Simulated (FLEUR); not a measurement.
# SiRu (Pm-3m) in FLEUR: notebook

Runs on SiRu. Level: r2SCAN. Tasks: equation of state.

Everything below comes from runs of FLEUR MaX-R8.1 (later development tree). Logs are shortened: lines on timing, memory, paths and dates and some standing lists are left out, and cuts for length are marked.

### 1 The structure

The structure is cubic, space group Pm-3m (No. 221). Conventional cell: a = 2.916 Å, b = 2.916 Å, c = 2.916 Å, α = 90.00°, β = 90.00°, γ = 90.00°. Ru (site symmetry m-3m) is surrounded by 8 Si at 2.53 Å. Si (site symmetry m-3m) is surrounded by 8 Ru at 2.53 Å.

The cell comes from a database or a generator and needn't be the stable form of this composition.

### 2 Equation of state, r2SCAN, 11.66 Å³/atom (volume scaled by 0.94)

File inp.xml:

```xml
<?xml version="1.0" encoding="UTF-8" standalone="no"?>
<fleurInput fleurInputVersion="0.39">
   <comment>
      SiRu                                                                                                
   </comment>
   <calculationSetup>
      <cutoffs Kmax="5.33" Gmax="16.5" GmaxXC="16.5" numbands="0"/>
      <scfLoop itmax="80" minDistance="0.0001" maxIterBroyd="30" imix="Anderson" alpha="0.05" precondParam="0.0" spinf="2.0" sdNocoIR="T"/>
      <coreElectrons ctail="F" frcor="F" kcrel="0" coretail_lmax="0"/>
      <xcFunctional name="LibXC" relativisticCorrections="F">
         <LibXCName exchange="mgga_x_r2scan" correlation="mgga_c_r2scan"/>
         <AuxGGA exchange="117" correlation="130"/>
      </xcFunctional>
      <magnetism jspins="1"/>
      <soc l_soc="F" theta="0.0" phi="0.0" spav="F"/>
      <expertModes spex="0" secvar="F"/>
      <geometryOptimization l_f="F" forcealpha="1.0" forcemix="BFGS" epsdisp="0.00001" epsforce="0.00001"/>
      <ldaU l_linMix="F" mixParam="0.05" spinf="1.0"/>
   </calculationSetup>
   <cell>
      <bzIntegration valenceElectrons="28.0" mode="hist" fermiSmearingEnergy="0.00183747">
         <kPointListSelection listName="default-1"/>
         <!-- k-points included here -->
         <xi:include xmlns:xi="http://www.w3.org/2001/XInclude" href="kpts.xml"> </xi:include>
      </bzIntegration>
      <!-- symmetry operations included here -->
      <xi:include xmlns:xi="http://www.w3.org/2001/XInclude" href="sym.xml"> </xi:include>
      <bulkLattice scale="0.9795861087">
         <bravaisMatrix>
            <row-1>    5.5106758376538787     0.0000000000000000     0.0000000000000000</row-1>
            <row-2>    0.0000000000000000     5.5106758376538787     0.0000000000000000</row-2>
            <row-3>    0.0000000000000000     0.0000000000000000     5.5106758376538787</row-3>
         </bravaisMatrix>
      </bulkLattice>
   </cell>
   <atomSpecies>
      <species name="Ruthenium (Ru)" element="Ru" atomicNumber="44">
         <mtSphere radius="2.45" gridPoints="837" logIncrement="0.015"/>
         <atomicCutoffs lmax="10" lnonsphr="10"/>
         <electronConfig flipSpins="F">
            <coreConfig>(1s1/2) (2s1/2) (2p1/2) (2p3/2) (3s1/2) (3p1/2) (3p3/2) (3d3/2) (3d5/2)</coreConfig>
            <valenceConfig>(4s1/2) (4p1/2) (4p3/2) (5s1/2) (4d3/2) (4d5/2)</valenceConfig>
            <stateOccupation state="(5s1/2)" spinUp="0.500000" spinDown="0.500000"/>
            <stateOccupation state="(4d3/2)" spinUp="1.400000" spinDown="1.400000"/>
            <stateOccupation state="(4d5/2)" spinUp="2.100000" spinDown="2.100000"/>
         </electronConfig>
         <energyParameters s="5" p="5" d="4" f="4"/>
         <lo type="SCLO" l="0" n="4" eDeriv="0"/>
         <lo type="SCLO" l="1" n="4" eDeriv="0"/>
         <lo type="SCLO" l="1" n="4" eDeriv="1"/>
         <lo type="SCLO" l="2" n="4" eDeriv="2"/>
         <lo type="SCLO" l="3" n="4" eDeriv="2"/>
      </species>
      <species name="Silicon (Si)" element="Si" atomicNumber="14">
         <mtSphere radius="1.84" gridPoints="625" logIncrement="0.018"/>
         <atomicCutoffs lmax="8" lnonsphr="8"/>
         <electronConfig flipSpins="F">
            <coreConfig>(1s1/2)</coreConfig>
            <valenceConfig>(2s1/2) (2p1/2) (2p3/2) (3s1/2) (3p1/2) (3p3/2)</valenceConfig>
            <stateOccupation state="(3p1/2)" spinUp="0.333333" spinDown="0.333333"/>
            <stateOccupation state="(3p3/2)" spinUp="0.666667" spinDown="0.666667"/>
         </electronConfig>
         <energyParameters s="3" p="3" d="3" f="4"/>
         <lo type="SCLO" l="0" n="2" eDeriv="0"/>
         <lo type="SCLO" l="1" n="2" eDeriv="0"/>
         <lo type="SCLO" l="2" n="3" eDeriv="2"/>
         <lo type="SCLO" l="3" n="4" eDeriv="2"/>
      </species>
   </atomSpecies>
   <atomGroups>
      <atomGroup species="Ruthenium (Ru)">
         <relPos label="                   1">.0000000000 .0000000000 .0000000000</relPos>
         <force calculate="T" relaxXYZ="TTT"/>
      </atomGroup>
      <atomGroup species="Silicon (Si)">
         <relPos label="                   2">1.000/2.000 1.000/2.000 1.000/2.000</relPos>
         <force calculate="T" relaxXYZ="TTT"/>
      </atomGroup>
   </atomGroups>
   <output dos="F" band="F" slice="F">
      <checks vchk="F" cdinf="F"/>
      <bandDOS minEnergy="-.5*Htr" maxEnergy="0.5*Htr" sigma="0.015" storeEVData="T"/>
      <vacuumDOS vacdos="F" integ="F" star="F" nstars="0" locx1="0.0" locy1="0.0" locx2="0.0" locy2="0.0" nstm="0" tworkf="0.0"/>
      <unfoldingBand unfoldBand="F" supercellX="1" supercellY="1" supercellZ="1"/>
      <plotting iplot="0" polar="F">
         <plot TwoD="T" vec1="  1.0  0.0  0.0" vec2="  0.0  1.0  0.0" vec3="  0.0  0.0  1.0" zero="  0.0  0.0  0.0" file="plot"/>
      </plotting>
      <chargeDensitySlicing numkpt="0" minEigenval="0.0" maxEigenval="0.0" nnne="0" pallst="F"/>
      <specialOutput eonly="F"/>
      <moessbauerParams electricFieldGradient="T" isomerShift="T" coreHyperfine="T" valenceHyperfine="T"/>
      <magneticCircularDichroism mcd="F" energyLo="-10.0" energyUp="0.0"/>
   </output>
  <!-- We include the file relax.xml here to enable relaxations (see documentation) -->
  <xi:include xmlns:xi="http://www.w3.org/2001/XInclude" href="relax.xml"> <xi:fallback/> </xi:include>
</fleurInput>
```

Potentials or basis: all-electron, FLAPW.

Command:

```bash
inpgen -f crystal.txt -profile fastHighL
# inp.xml edited to the form shown
fleur_MPI
```

Log:

```text
Welcome to FLEUR        (www.flapw.de)
      MaX-Release 8.1          (www.max-centre.eu)
 func_ids         498         497         498         497
 MetaGGA potential functional detected - V_tau will be computed
 Auxiliary Potential for radial basis: exchange=         117  correlation=         130
The functional 'Re-regularized SCAN exchange by Furness et al' is an exchange functional, it belongs to the 'MGGA' family and is defined in the reference(s):
[1] J. W. Furness, A. D. Kaplan, J. Ning, J. P. Perdew, and J. Sun.,  J. Phys. Chem. Lett. 11, 8208-8215 (2020)
[2] J. W. Furness, A. D. Kaplan, J. Ning, J. P. Perdew, and J. Sun.,  J. Phys. Chem. Lett. 11, 9248-9248 (2020)
The functional 'Re-regularized SCAN correlation by Furness et al' is a correlation functional, it belongs to the 'MGGA' family and is defined in the reference(s):
[1] J. W. Furness, A. D. Kaplan, J. Ning, J. P. Perdew, and J. Sun.,  J. Phys. Chem. Lett. 11, 8208-8215 (2020)
[2] J. W. Furness, A. D. Kaplan, J. Ning, J. P. Perdew, and J. Sun.,  J. Phys. Chem. Lett. 11, 9248-9248 (2020)
 Using same functional for VXC and EXC

 ========== k-point set info ==========
 Selected k-point list: default-1
 k-point list type: mesh
 9 x 9 x 9
 Number of k points: 35

 ------------Calculation Setup---------------------------
 Number of MPI-tasks      :            1
 Number of PE/node        :            1
 Number of OMP-threads    :            1
 Most efficient MPI parallelization for:
           1           5           7          35
 Additional eigenvalue parallelization possible
 Number of basis functions:          487
 Approximate size of matrices (H+S) per k-point:         0.004 GB
 --------------------------------------------------------
The functional 'Hammer, Hansen, and Norskov' is an exchange functional, it belongs to the 'GGA' family and is defined in the reference(s):
[1] B. Hammer, L. B. Hansen, and J. K. Nørskov.,  Phys. Rev. B 59, 7413 (1999)
The functional 'Perdew, Burke & Ernzerhof' is a correlation functional, it belongs to the 'GGA' family and is defined in the reference(s):
[1] J. P. Perdew, K. Burke, and M. Ernzerhof.,  Phys. Rev. Lett. 77, 3865 (1996)
[2] J. P. Perdew, K. Burke, and M. Ernzerhof.,  Phys. Rev. Lett. 78, 1396 (1997)
 Using same functional for VXC and EXC
 Using auxiliary GGA potential for the first iteration of MetaGGA calculation.
 Reset of history
 Reset of history
 Iteration:     1   Distance:      30.92812864 me/bohr^3
The functional 'Hammer, Hansen, and Norskov' is an exchange functional, it belongs to the 'GGA' family and is defined in the reference(s):
[1] B. Hammer, L. B. Hansen, and J. K. Nørskov.,  Phys. Rev. B 59, 7413 (1999)
The functional 'Perdew, Burke & Ernzerhof' is a correlation functional, it belongs to the 'GGA' family and is defined in the reference(s):
[1] J. P. Perdew, K. Burke, and M. Ernzerhof.,  Phys. Rev. Lett. 77, 3865 (1996)
[2] J. P. Perdew, K. Burke, and M. Ernzerhof.,  Phys. Rev. Lett. 78, 1396 (1997)
 Using same functional for VXC and EXC
 Iteration:     2   Distance:      28.39413930 me/bohr^3
The functional 'Hammer, Hansen, and Norskov' is an exchange functional, it belongs to the 'GGA' family and is defined in the reference(s):
[1] B. Hammer, L. B. Hansen, and J. K. Nørskov.,  Phys. Rev. B 59, 7413 (1999)
The functional 'Perdew, Burke & Ernzerhof' is a correlation functional, it belongs to the 'GGA' family and is defined in the reference(s):
[1] J. P. Perdew, K. Burke, and M. Ernzerhof.,  Phys. Rev. Lett. 77, 3865 (1996)
[2] J. P. Perdew, K. Burke, and M. Ernzerhof.,  Phys. Rev. Lett. 78, 1396 (1997)
 Using same functional for VXC and EXC
 Iteration:     3   Distance:      26.57483930 me/bohr^3
The functional 'Hammer, Hansen, and Norskov' is an exchange functional, it belongs to the 'GGA' family and is defined in the reference(s):
[1] B. Hammer, L. B. Hansen, and J. K. Nørskov.,  Phys. Rev. B 59, 7413 (1999)
The functional 'Perdew, Burke & Ernzerhof' is a correlation functional, it belongs to the 'GGA' family and is defined in the reference(s):
[1] J. P. Perdew, K. Burke, and M. Ernzerhof.,  Phys. Rev. Lett. 77, 3865 (1996)
[2] J. P. Perdew, K. Burke, and M. Ernzerhof.,  Phys. Rev. Lett. 78, 1396 (1997)
 Using same functional for VXC and EXC
 Iteration:     4   Distance:      14.35681750 me/bohr^3
The functional 'Hammer, Hansen, and Norskov' is an exchange functional, it belongs to the 'GGA' family and is defined in the reference(s):
[1] B. Hammer, L. B. Hansen, and J. K. Nørskov.,  Phys. Rev. B 59, 7413 (1999)
The functional 'Perdew, Burke & Ernzerhof' is a correlation functional, it belongs to the 'GGA' family and is defined in the reference(s):
[1] J. P. Perdew, K. Burke, and M. Ernzerhof.,  Phys. Rev. Lett. 77, 3865 (1996)
[2] J. P. Perdew, K. Burke, and M. Ernzerhof.,  Phys. Rev. Lett. 78, 1396 (1997)
 Using same functional for VXC and EXC
 Iteration:     5   Distance:       9.25041173 me/bohr^3
The functional 'Hammer, Hansen, and Norskov' is an exchange functional, it belongs to the 'GGA' family and is defined in the reference(s):
[1] B. Hammer, L. B. Hansen, and J. K. Nørskov.,  Phys. Rev. B 59, 7413 (1999)
The functional 'Perdew, Burke & Ernzerhof' is a correlation functional, it belongs to the 'GGA' family and is defined in the reference(s):
[1] J. P. Perdew, K. Burke, and M. Ernzerhof.,  Phys. Rev. Lett. 77, 3865 (1996)
[2] J. P. Perdew, K. Burke, and M. Ernzerhof.,  Phys. Rev. Lett. 78, 1396 (1997)
 Using same functional for VXC and EXC
 Iteration:     6   Distance:       1.12559649 me/bohr^3
The functional 'Hammer, Hansen, and Norskov' is an exchange functional, it belongs to the 'GGA' family and is defined in the reference(s):
[1] B. Hammer, L. B. Hansen, and J. K. Nørskov.,  Phys. Rev. B 59, 7413 (1999)
The functional 'Perdew, Burke & Ernzerhof' is a correlation functional, it belongs to the 'GGA' family and is defined in the reference(s):
[1] J. P. Perdew, K. Burke, and M. Ernzerhof.,  Phys. Rev. Lett. 77, 3865 (1996)
[2] J. P. Perdew, K. Burke, and M. Ernzerhof.,  Phys. Rev. Lett. 78, 1396 (1997)
 Using same functional for VXC and EXC
[... 33 lines left out ...]
[2] J. P. Perdew, K. Burke, and M. Ernzerhof.,  Phys. Rev. Lett. 78, 1396 (1997)
 Using same functional for VXC and EXC
 Iteration:    12   Distance:       0.00582485 me/bohr^3
The functional 'Hammer, Hansen, and Norskov' is an exchange functional, it belongs to the 'GGA' family and is defined in the reference(s):
[1] B. Hammer, L. B. Hansen, and J. K. Nørskov.,  Phys. Rev. B 59, 7413 (1999)
The functional 'Perdew, Burke & Ernzerhof' is a correlation functional, it belongs to the 'GGA' family and is defined in the reference(s):
[1] J. P. Perdew, K. Burke, and M. Ernzerhof.,  Phys. Rev. Lett. 77, 3865 (1996)
[2] J. P. Perdew, K. Burke, and M. Ernzerhof.,  Phys. Rev. Lett. 78, 1396 (1997)
 Using same functional for VXC and EXC
 Iteration:    13   Distance:       0.00116972 me/bohr^3
The functional 'Hammer, Hansen, and Norskov' is an exchange functional, it belongs to the 'GGA' family and is defined in the reference(s):
[1] B. Hammer, L. B. Hansen, and J. K. Nørskov.,  Phys. Rev. B 59, 7413 (1999)
The functional 'Perdew, Burke & Ernzerhof' is a correlation functional, it belongs to the 'GGA' family and is defined in the reference(s):
[1] J. P. Perdew, K. Burke, and M. Ernzerhof.,  Phys. Rev. Lett. 77, 3865 (1996)
[2] J. P. Perdew, K. Burke, and M. Ernzerhof.,  Phys. Rev. Lett. 78, 1396 (1997)
 Using same functional for VXC and EXC
 Iteration:    14   Distance:       0.00070414 me/bohr^3
The functional 'Hammer, Hansen, and Norskov' is an exchange functional, it belongs to the 'GGA' family and is defined in the reference(s):
[1] B. Hammer, L. B. Hansen, and J. K. Nørskov.,  Phys. Rev. B 59, 7413 (1999)
The functional 'Perdew, Burke & Ernzerhof' is a correlation functional, it belongs to the 'GGA' family and is defined in the reference(s):
[1] J. P. Perdew, K. Burke, and M. Ernzerhof.,  Phys. Rev. Lett. 77, 3865 (1996)
[2] J. P. Perdew, K. Burke, and M. Ernzerhof.,  Phys. Rev. Lett. 78, 1396 (1997)
 Using same functional for VXC and EXC
 Iteration:    15   Distance:       0.00017505 me/bohr^3
The functional 'Hammer, Hansen, and Norskov' is an exchange functional, it belongs to the 'GGA' family and is defined in the reference(s):
[1] B. Hammer, L. B. Hansen, and J. K. Nørskov.,  Phys. Rev. B 59, 7413 (1999)
The functional 'Perdew, Burke & Ernzerhof' is a correlation functional, it belongs to the 'GGA' family and is defined in the reference(s):
[1] J. P. Perdew, K. Burke, and M. Ernzerhof.,  Phys. Rev. Lett. 77, 3865 (1996)
[2] J. P. Perdew, K. Burke, and M. Ernzerhof.,  Phys. Rev. Lett. 78, 1396 (1997)
 Using same functional for VXC and EXC
 Iteration:    16   Distance:       0.00007742 me/bohr^3

 ********************************************************************
 Run finished successfully
 Stop message:
   all done
 ********************************************************************
```

It took 47 s on 1 thread of Arm Neoverse V2, shared host; peak memory 0.08 GiB.

Results:

```
Free energy                                           : -131218.8300 eV
Band gap on the k mesh                                : none (metal or under the smearing width)
Valence electrons inside the program's atomic spheres : Ru 14.99; Si 9.38 (radii Ru 2.45, Si 1.84 bohr)
```

Caveat: the meta-GGA is that of a development version, with a GGA for the radial functions and cores and without core tails.

### 3 Equation of state, r2SCAN, 11.90 Å³/atom (volume scaled by 0.96)

inp.xml, as its differences from that of step 2:

```diff
@@ -27,3 +27,3 @@
       <xi:include xmlns:xi="http://www.w3.org/2001/XInclude" href="sym.xml"> </xi:include>
-      <bulkLattice scale="0.9795861087">
+      <bulkLattice scale="0.9864848297">
          <bravaisMatrix>
```

Potentials or basis: all-electron, FLAPW.

Command:

```bash
inpgen -f crystal.txt -profile fastHighL
# inp.xml edited to the form shown
fleur_MPI
```

It took 49 s on 1 thread of Arm Neoverse V2, shared host; peak memory 0.08 GiB.

Results (log left out):

```yaml
Free_energy: -131218.8785 eV
Band_gap_on_the_k_mesh: none (metal or under the smearing width)
Valence_electrons_inside_the_program's_atomic_spheres: Ru 14.94; Si 9.36 (radii Ru 2.45, Si 1.84 bohr)
```

Caveat: the meta-GGA is that of a development version, with a GGA for the radial functions and cores and without core tails.

### 4 Equation of state, r2SCAN, 12.40 Å³/atom

inp.xml, as its differences from that of step 3:

```diff
@@ -27,3 +27,3 @@
       <xi:include xmlns:xi="http://www.w3.org/2001/XInclude" href="sym.xml"> </xi:include>
-      <bulkLattice scale="0.9864848297">
+      <bulkLattice scale="1.0000000000">
          <bravaisMatrix>
```

Command:

```bash
inpgen -f crystal.txt -profile fastHighL
# inp.xml edited to the form shown
fleur_MPI
```

Run time: 51 s. Hardware: 1 thread of Arm Neoverse V2, shared host; peak memory 0.08 GiB.

The run converged. Its results:

| Property | Result |
| --- | --- |
| Free energy | -131218.9140 eV |
| Band gap on the k mesh | none (metal or under the smearing width) |
| Valence electrons inside the program's atomic spheres | Ru 14.84; Si 9.33 (radii Ru 2.45, Si 1.84 bohr) |

Caveat: the meta-GGA is that of a development version, with a GGA for the radial functions and cores and without core tails.

### 5 Equation of state, r2SCAN, 12.89 Å³/atom (volume scaled by 1.04)

inp.xml, as its differences from that of step 4:

```diff
@@ -27,3 +27,3 @@
       <xi:include xmlns:xi="http://www.w3.org/2001/XInclude" href="sym.xml"> </xi:include>
-      <bulkLattice scale="1.0000000000">
+      <bulkLattice scale="1.0131594038">
          <bravaisMatrix>
```

Command:

```bash
inpgen -f crystal.txt -profile fastHighL
# inp.xml edited to the form shown
fleur_MPI
```

It took 54 s on 1 thread of Arm Neoverse V2, shared host; peak memory 0.08 GiB.

It converged, with:

- Free energy: -131218.8811 eV
- Band gap on the k mesh: none (metal or under the smearing width)
- Valence electrons inside the program's atomic spheres: Ru 14.75; Si 9.30 (radii Ru 2.45, Si 1.84 bohr)

Caveat: the meta-GGA is that of a development version, with a GGA for the radial functions and cores and without core tails.

### 6 Equation of state, r2SCAN, 13.14 Å³/atom (volume scaled by 1.06)

inp.xml, as its differences from that of step 5:

```diff
@@ -27,3 +27,3 @@
       <xi:include xmlns:xi="http://www.w3.org/2001/XInclude" href="sym.xml"> </xi:include>
-      <bulkLattice scale="1.0131594038">
+      <bulkLattice scale="1.0196128224">
          <bravaisMatrix>
```

Potentials or basis: all-electron, FLAPW.

Command:

```bash
inpgen -f crystal.txt -profile fastHighL
# inp.xml edited to the form shown
fleur_MPI
```

Run time: 56 s. Hardware: 1 thread of Arm Neoverse V2, shared host; peak memory 0.08 GiB.

It converged, with:

```
Free energy                                           : -131218.8430 eV
Band gap on the k mesh                                : none (metal or under the smearing width)
Valence electrons inside the program's atomic spheres : Ru 14.71; Si 9.28 (radii Ru 2.45, Si 1.84 bohr)
```

Caveat: the meta-GGA is that of a development version, with a GGA for the radial functions and cores and without core tails.

### 7 Equation of state, r2SCAN

Potentials or basis: all-electron, FLAPW.

No new run: the results of the series are fitted here.

Results:

```yaml
Equilibrium_volume: 12.39 Å³/atom
Bulk_modulus: 277 GPa
```

Energy against volume, from the lowest point:
| volume (Å³/atom) | energy (meV/atom) |
| --- | --- |
| 11.655 | 42.01 |
| 11.903 | 17.78 |
| 12.399 | 0.00 |
| 12.895 | 16.46 |
| 13.143 | 35.52 |

Caveat: the meta-GGA is that of a development version, with a GGA for the radial functions and cores and without core tails.
